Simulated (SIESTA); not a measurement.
**P2Ru: equation of state with LDA**

Crystal: P2Ru.

```
Ru P
1.0
     5.11690    0.00000    0.00000
     0.00000    5.89150    0.00000
     0.00000    0.00000    2.87090
Ru P
2 4
Direct
  0.50000 0.50000 0.50000
  0.00000 0.00000 0.00000
  0.33830 0.87270 0.50000
  0.66170 0.12730 0.50000
  0.83830 0.62730 0.00000
  0.16170 0.37270 0.00000
```

```yaml
Program: SIESTA 5.4.2
Task: equation of state
Functional: LDA
Potentials_or_basis: PseudoDojo 0.4 standard (LDA files)
Basis: DZP (energy shift 0.003 Ry; two zetas on semicore shells)
Grid_cutoff: 800 Ry
Energy_shift: 0.003 Ry
k_mesh: 4 × 4 × 7
Occupations: fermi-dirac, width 0.05 eV
Spin: no spin polarisation
```

```
Equilibrium volume                        : 14.28 Å³/atom
Bulk modulus at fixed shape and positions : 215 GPa
Pressure derivative of the bulk modulus   : 4.6
```

Energy against volume, from the lowest point:
| volume (Å³/atom) | energy (meV/atom) |
| --- | --- |
| 13.559 | 26.25 |
| 13.847 | 8.57 |
| 14.136 | 0.16 |
| 14.424 | 0.00 |
| 14.713 | 7.30 |
| 15.001 | 21.21 |
| 15.290 | 41.00 |

All runs of the series together: 48 min on 1 thread of Intel(R) Xeon(R) Processor @ 2.50GHz (Skylake/Cascade Lake), on a shared host.

Caveat: the cell was scaled at fixed shape and fractional positions, which overstates the stiffness of a crystal with free parameters, most of all of layers and chains; the basis of atomic orbitals isn't converged, which shifts pressures, moduli and gaps.
